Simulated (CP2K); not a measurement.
Runs of CP2K 2026.2 on MnSe. It takes space group F-43m (No. 216, cubic). Conventional cell: a = 5.820 Å, b = 5.820 Å, c = 5.820 Å, α = 90.00°, β = 90.00°, γ = 90.00°. Se (site symmetry -43m) has 4 Mn at 2.52 Å as nearest neighbours. Around Mn (site symmetry -43m) lie 4 Se at 2.52 Å. 

```tsv
task	level	potentials or basis	smearing	EPS_DEFAULT	NGRIDS	MULTIPLICITY of the start	ADDED_MOS	CUTOFF of the grids	pressure (GPa)	moment (μB)
single point	PBEsol	POTENTIAL_UZH Se GTH-PBE-q6; GTH_POTENTIALS Mn GTH-PBE-q15; TZVP-MOLOPT-PBE-GTH, TZVP-MOLOPT-SR-GTH basis	fermi-dirac 0.05 eV	1.0E-10	4	6	[13, 18]	500 Ry	1.1	4.92
band structure	r2SCAN	POTENTIAL_UZH Se GTH-SCAN-q6, Mn GTH-SCAN-q15; TZVP-MOLOPT-SCAN-GTH, TZVP-MOLOPT-SR-GTH basis	fermi-dirac 0.05 eV	1.0E-10	4	6	[13, 18]	750 Ry	(a)	5.00
single point	PBEsol	POTENTIAL_UZH Se GTH-PBE-q6; GTH_POTENTIALS Mn GTH-PBE-q15; TZVP-MOLOPT-PBE-GTH, TZVP-MOLOPT-SR-GTH basis	fermi-dirac 0.05 eV	1.0E-10	4	8	[13, 20]	500 Ry	1.1	4.92
band structure	PBEsol	POTENTIAL_UZH Se GTH-PBE-q6; GTH_POTENTIALS Mn GTH-PBE-q15; TZVP-MOLOPT-PBE-GTH, TZVP-MOLOPT-SR-GTH basis	fermi-dirac 0.01 eV	1.0E-10	5	6	[13, 18]	500 Ry	1.2	4.93
band structure	LDA	GTH_POTENTIALS Se GTH-PADE-q6, Mn GTH-PADE-q15; TZVP-MOLOPT-PBE-GTH, TZVP-MOLOPT-SR-GTH basis	fermi-dirac 0.05 eV	1.0E-9	5	6	[13, 18]	500 Ry	-2.1	4.89
```

Alike in all rows: spin collinear, ferromagnetic start; cell as given; k mesh 8 × 8 × 8.

Q: Fill in the values left out.

A: (a) 3.7.

Caveats: the basis of atomic orbitals isn't converged, which shifts pressures, moduli and gaps; a cell with one magnetic atom can't hold antiferromagnetic order, which such compounds often take; the potentials were made for another functional, which shifts forces and pressure (some runs).

Wall-clock times with 2 atoms in the input: LDA band structure, 37 s; PBEsol band structure, 44 s; PBEsol single point (2 runs), 44 to 88 s each; r2SCAN band structure, 97 s. They ran on one thread of Intel Xeon 6975P-C (Granite Rapids). Launch command of the longest: `OMP_NUM_THREADS=1 cp2k.psmp -i mnse_bands.inp -o mnse_bands.out`. This isn't a like-for-like benchmark. The hosts were shared with other jobs.
